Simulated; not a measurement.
# Be2B (Fm-3m): test of the smearing width, by script

Wanted for Be2B (Fm-3m): a test of the smearing width.

All numbers are computed with an electronic-structure code, driven from Python. Level of theory: DFT PBEsol+D3(BJ) with three-body term, plane waves, PAW.

### Step 1. The system

It takes space group Fm-3m (No. 225, cubic). The conventional cell has a = 4.670 Å, b = 4.670 Å, c = 4.670 Å, α = 90.00°, β = 90.00°, γ = 90.00°. Around Be (site symmetry -43m) lie 4 B at 2.02 Å. B (site symmetry m-3m) has 8 Be at 2.02 Å as nearest neighbours.

No structure file is read: the coordinates are typed or built in the script.

### Step 2. Script

The input, be2b_smear.py:

```python
"""How the energy of Be2B depends on the smearing."""

import csv

import dft as az
from ase import Atoms

atoms = Atoms(
    ["Be", "Be", "B"],
    scaled_positions=[
        [0.25, 0.25, 0.25],
        [0.75, 0.75, 0.75],
        [0.0, 0.0, 0.0],
    ],
    cell=[
        [0.0, 2.335, 2.335],
        [2.335, 0.0, 2.335],
        [2.335, 2.335, 0.0],
    ],
    pbc=True,
)
be2b = az.Crystal.from_ase(atoms)

setup = (
    be2b.calculation()
    .kpoints(spacing=0.26)  # the mesh must be finer for metals
    .functional(az.Functional.PBESOL, dispersion="d3bjatm")
)

rows = []
for value in [0.3, 0.2, 0.1, 0.05]:
    data = setup.occupations("methfessel_paxton", width=value).run(threads=1).report
    rows.append((value, data["free_energy_ev"] / len(data["lattice"]["sites"]), data["n_iterations"], data["n_kpoints"]))

with open("smear.csv", "w", newline="") as handle:
    writer = csv.writer(handle)
    writer.writerow(["width (eV)", "F/atom (eV)", "iterations", "k-points"])
    writer.writerows([round(v, 5) if isinstance(v, float) else v for v in row] for row in rows)

# differences from the last row
for row in rows[:-1]:
    shift = 1000 * (row[1] - rows[-1][1])
    print(f"{row[0]}: {shift:+.2f} meV/atom" + ("  (within 5 meV)" if abs(shift) < 5 else ""))
```

### Step 3. Launch

The run is started by

```
> python be2b_smear.py
```

The log of the run:

```text
DeckWarning: basis.ecutwfc = 420 eV, auto-derived from the records' recommended cutoffs: set by Be (normal level)
0.3: -0.95 meV/atom  (within 5 meV)
0.2: -0.31 meV/atom  (within 5 meV)
0.1: -0.04 meV/atom  (within 5 meV)
```

(Warnings from the package without file and line.)

Wall time 5.3 s (1 thread of Arm Neoverse V1, shared host); peak memory 0.32 GiB.

File smear.csv afterwards:

```csv
width (eV),F/atom (eV),iterations,k-points
0.3,-111.23083,4,35
0.2,-111.2302,4,35
0.1,-111.22992,4,35
0.05,-111.22988,4,35
```

Lines on the test bed's own set-up are left out of the output.

### Step 4. The engine's runs

The 4 runs, in the order started:

| run | width (eV) | energy from run 4 (meV/atom) | the same at zero width (meV/atom) | SCF cycles | CPU time (s) |
| --- | --- | --- | --- | --- | --- |
| 1 | 0.3 | -0.95 | -0.46 | 4 | 1.2 |
| 2 | 0.2 | -0.31 | -0.07 | 4 | 1.1 |
| 3 | 0.1 | -0.04 | -0.05 | 4 | 1.1 |
| 4 | 0.05 | 0.00 | 0.00 | 4 | 1.1 |

Energies are free energies F = E - TS of the smeared occupations. 

### Step 5. Results

| quantity | value |
| --- | --- |
| runs compared | 4 |
| last run but one, from the last | -0.04 meV/atom |
| within 5 meV/atom of the last run from | 0.3 |

In words: Going from 0.05 to 0.3 eV changes F by -1.0 meV an atom. This scheme is built to cancel the term in the square of the width, so the shifts stay small and are partly the mesh's error. Caveats:
- For a metal this k-point mesh is coarse: on a finer one energies can move by several to tens of meV an atom and pressures by half a GPa or more, differences at one mesh by less.
- The narrowest width needs the finest mesh, so the last row is no converged reference.
